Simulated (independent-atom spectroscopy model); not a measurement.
# X-ray fluorescence of RbAuO

Material: RbAuO, density 6.905 g/cm³ (from a cell in the Crystallography Open Database). Simulated primary fluorescence of a thick homogeneous sample (Sherman equation, xraylib cascade cross sections); no secondary enhancement or detector response. Only a fixed set of main lines is modelled (Kα, Kβ; from Sc Lℓ, Lη, Lα, Lβ1-4,6,15, Lγ1-3; from Gd Mα and Mβ, which are rough), and Siegbahn partners within 80 eV are merged at their weighted mean. Lines under 1 keV or 0.3 % are left out.

Input settings:

```yaml
task: "xrf"
elements: ["Rb", "Au", "O"]
counts: [1, 1, 1]
density: 6.905   # g/cm^3
photon_energy: 59.54   # keV
incidence_angle: 90   # deg
take_off_angle: 30   # deg
```

Conditions: 59.54 keV photons, incidence 90°, take-off 30° from the surface.

| energy (keV) | assignment | relative intensity | depth (μm) |
| --- | --- | --- | --- |
| 2.121 | Au Mα1,2 | 0.69 | 0.44 |
| 2.203 | Au Mβ | 0.43 | 0.48 |
| 8.494 | Au Lℓ | 2.7 | 5.0 |
| 9.628 | Au Lα2 | 7.4 | 6.8 |
| 9.713 | Au Lα1 | 67.1 | 7.0 |
| 10.309 | Au Lη | 1.2 | 8.1 |
| 11.160 | Au Lβ6 | 1.3 | 9.9 |
| 11.205 | Au Lβ4 | 12.0 | 10 |
| 11.443 | Au Lβ1 | 59.4 | 10 |
| 11.583 | Au Lβ2,15 | 21.6 | 11 |
| 11.610 | Au Lβ3 | 15.1 | 11 |
| 13.375 | Rb Kα1,2 | 100.0 | 7.2 |
| 13.382 | Au Lγ1 | 8.1 | 7.2 |
| 13.709 | Au Lγ2 | 2.3 | 7.7 |
| 13.807 | Au Lγ3 | 2.2 | 5.8 |
| 14.958 | Rb Kβ1,3 | 13.4 | 6.2 |
| 15.185 | Rb Kβ2 | 1.6 | 6.5 |

The depth is the 1/e sampling depth of each line in this geometry.

No peak is listed for O: its lines are not excited, lie outside the range or fall under the cut.
